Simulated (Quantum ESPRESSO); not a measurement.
Here is a Quantum ESPRESSO 7.5 calculation.

pw.in

```
&CONTROL
  calculation = 'scf'
  prefix = 'pwscf'
  outdir = './tmp'
  pseudo_dir = './pseudo'
  tprnfor = .true.
  tstress = .true.
  disk_io = 'low'
/
&SYSTEM
  ibrav = 0
  nat = 2
  ntyp = 2
  ecutwfc = 50
  ecutrho = 300
  nbnd = 31
  occupations = 'smearing'
  smearing = 'fd'
  degauss = 0.00367493
  nspin = 2
  starting_magnetization(1) = 0.0417
  starting_magnetization(2) = 0
/
&ELECTRONS
  conv_thr = 4d-10
  electron_maxstep = 120
  mixing_beta = 0.3
/
ATOMIC_SPECIES
Yb   173.0540 Yb.GGA_PBE-JTH.UPF
As    74.9216 As.GGA_PBE-JTH.UPF
CELL_PARAMETERS bohr
   0.0000000000    5.3838297291    5.3838297291
   5.3838297291    0.0000000000    5.3838297291
   5.3838297291    5.3838297291    0.0000000000
ATOMIC_POSITIONS bohr
Yb     0.0000000000    0.0000000000    0.0000000000
As     5.3838297291    5.3838297291    5.3838297291
K_POINTS automatic
8 8 8 0 0 0
```

The input bands.in:

```
&CONTROL
  calculation = 'bands'
  prefix = 'pwscf'
  outdir = './tmp'
  pseudo_dir = './pseudo'
  disk_io = 'low'
  verbosity = 'high'
/
&SYSTEM
  ibrav = 0
  nat = 2
  ntyp = 2
  ecutwfc = 50
  ecutrho = 300
  nbnd = 31
  occupations = 'smearing'
  smearing = 'fd'
  degauss = 0.00367493
  nspin = 2
  starting_magnetization(1) = 0.0417
  starting_magnetization(2) = 0
/
&ELECTRONS
  conv_thr = 1d-08
  electron_maxstep = 120
  mixing_beta = 0.3
  diago_full_acc = .true.
  startingwfc = 'random'
/
ATOMIC_SPECIES
Yb   173.0540 Yb.GGA_PBE-JTH.UPF
As    74.9216 As.GGA_PBE-JTH.UPF
CELL_PARAMETERS bohr
   0.0000000000    5.3838297291    5.3838297291
   5.3838297291    0.0000000000    5.3838297291
   5.3838297291    5.3838297291    0.0000000000
ATOMIC_POSITIONS bohr
Yb     0.0000000000    0.0000000000    0.0000000000
As     5.3838297291    5.3838297291    5.3838297291
K_POINTS crystal
60
 0.0000000000  0.0000000000  0.0000000000 1
 0.0625000000  0.0000000000  0.0625000000 1
 0.1250000000  0.0000000000  0.1250000000 1
 0.1875000000  0.0000000000  0.1875000000 1
 0.2500000000  0.0000000000  0.2500000000 1
 0.3125000000  0.0000000000  0.3125000000 1
 0.3750000000  0.0000000000  0.3750000000 1
 0.4375000000  0.0000000000  0.4375000000 1
 0.5000000000  0.0000000000  0.5000000000 1
 0.5000000000  0.0625000000  0.5625000000 1
 0.5000000000  0.1250000000  0.6250000000 1
 0.5000000000  0.1875000000  0.6875000000 1
 0.5000000000  0.2500000000  0.7500000000 1
 0.4375000000  0.3125000000  0.7500000000 1
 0.3750000000  0.3750000000  0.7500000000 1
 0.3375000000  0.3375000000  0.6750000000 1
 0.3000000000  0.3000000000  0.6000000000 1
 0.2625000000  0.2625000000  0.5250000000 1
 0.2250000000  0.2250000000  0.4500000000 1
 0.1875000000  0.1875000000  0.3750000000 1
 0.1500000000  0.1500000000  0.3000000000 1
 0.1125000000  0.1125000000  0.2250000000 1
 0.0750000000  0.0750000000  0.1500000000 1
 0.0375000000  0.0375000000  0.0750000000 1
 0.0000000000  0.0000000000  0.0000000000 1
 0.0625000000  0.0625000000  0.0625000000 1
 0.1250000000  0.1250000000  0.1250000000 1
 0.1875000000  0.1875000000  0.1875000000 1
 0.2500000000  0.2500000000  0.2500000000 1
 0.3125000000  0.3125000000  0.3125000000 1
 0.3750000000  0.3750000000  0.3750000000 1
 0.4375000000  0.4375000000  0.4375000000 1
 0.5000000000  0.5000000000  0.5000000000 1
 0.5250000000  0.4500000000  0.5250000000 1
 0.5500000000  0.4000000000  0.5500000000 1
 0.5750000000  0.3500000000  0.5750000000 1
 0.6000000000  0.3000000000  0.6000000000 1
 0.6250000000  0.2500000000  0.6250000000 1
 0.5833333333  0.2500000000  0.6666666667 1
 0.5416666667  0.2500000000  0.7083333333 1
 0.5000000000  0.2500000000  0.7500000000 1
 0.5000000000  0.2857142857  0.7142857143 1
 0.5000000000  0.3214285714  0.6785714286 1
 0.5000000000  0.3571428571  0.6428571429 1
 0.5000000000  0.3928571429  0.6071428571 1
 0.5000000000  0.4285714286  0.5714285714 1
 0.5000000000  0.4642857143  0.5357142857 1
 0.5000000000  0.5000000000  0.5000000000 1
 0.4821428571  0.4821428571  0.5357142857 1
 0.4642857143  0.4642857143  0.5714285714 1
 0.4464285714  0.4464285714  0.6071428571 1
 0.4285714286  0.4285714286  0.6428571429 1
 0.4107142857  0.4107142857  0.6785714286 1
 0.3928571429  0.3928571429  0.7142857143 1
 0.3750000000  0.3750000000  0.7500000000 1
 0.6250000000  0.2500000000  0.6250000000 1
 0.5937500000  0.1875000000  0.5937500000 1
 0.5625000000  0.1250000000  0.5625000000 1
 0.5312500000  0.0625000000  0.5312500000 1
 0.5000000000  0.0000000000  0.5000000000 1
```

Potentials or basis: JTH 2.0 PBE.

Run with:

```console
$ OMP_NUM_THREADS=1 pw.x -in pw.in > pw.out
$ OMP_NUM_THREADS=1 pw.x -in bands.in > bands.out
```

**Question.** Predict the absolute moment.

**Answer.** 0.00 μB per cell.

**Question.** What does it give for the band gap on the k mesh?

**Answer.** None (metal or under the smearing width).

Levels at the corners of the path, in eV from the Fermi level:
Spin up:
```tsv
point	band 16	band 17	band 18	band 19	band 20	band 21	band 22	band 23	band 24	band 25
Γ	-0.31	-0.31	1.63	1.63	1.63	2.77	2.77	2.77	3.79	3.79
X	-0.37	-0.37	-0.28	0.44	0.44	0.58	4.23	5.08	6.76	6.76
W	-0.37	-0.36	-0.36	-0.28	-0.22	4.27	4.27	4.78	6.77	6.89
K	-0.37	-0.37	-0.34	-0.28	-0.05	2.49	5.71	6.04	6.36	6.80
Γ	-0.31	-0.31	1.63	1.63	1.63	2.77	2.77	2.77	3.79	3.79
L	-0.39	-0.36	-0.36	-0.31	-0.29	4.80	5.68	5.72	5.72	8.53
U	-0.37	-0.37	-0.34	-0.28	-0.05	2.49	5.71	6.04	6.36	6.80
W	-0.37	-0.36	-0.36	-0.28	-0.22	4.27	4.27	4.78	6.77	6.89
L	-0.39	-0.36	-0.36	-0.31	-0.29	4.80	5.68	5.72	5.72	8.53
K	-0.37	-0.37	-0.34	-0.28	-0.05	2.49	5.71	6.04	6.36	6.80
U	-0.37	-0.37	-0.34	-0.28	-0.05	2.49	5.71	6.04	6.36	6.80
X	-0.37	-0.37	-0.28	0.44	0.44	0.58	4.23	5.08	6.76	6.76
```
Spin down:
```csv
point,band 17,band 18,band 19,band 20,band 21,band 22,band 23,band 24
Γ,-0.31,1.63,1.63,1.63,2.77,2.77,2.77,3.79
X,-0.37,-0.28,0.44,0.44,0.58,4.23,5.08,6.76
W,-0.36,-0.36,-0.28,-0.22,4.27,4.27,4.78,6.77
K,-0.37,-0.34,-0.28,-0.05,2.49,5.71,6.04,6.36
Γ,-0.31,1.63,1.63,1.63,2.77,2.77,2.77,3.79
L,-0.36,-0.36,-0.31,-0.28,4.80,5.68,5.72,5.72
U,-0.37,-0.34,-0.28,-0.05,2.49,5.71,6.04,6.36
W,-0.36,-0.36,-0.28,-0.22,4.27,4.27,4.78,6.77
L,-0.36,-0.36,-0.31,-0.28,4.80,5.68,5.72,5.72
K,-0.37,-0.34,-0.28,-0.05,2.49,5.71,6.04,6.36
U,-0.37,-0.34,-0.28,-0.05,2.49,5.71,6.04,6.36
X,-0.37,-0.28,0.44,0.44,0.58,4.23,5.08,6.76
```

Caveat: some levels on the path didn't converge; spin-orbit coupling is left out, which moves the levels of the heavy elements; without U or exact exchange the f levels are misplaced, which can close gaps and shift moments and volumes. The state reached can hang on the start; a lower one may exist.

The PBE band structure behind this (2 atoms in its input) took 5.1 min of wall time on one thread of Intel Xeon Platinum 8581C (Emerald Rapids). The host was shared, so the time is rough.
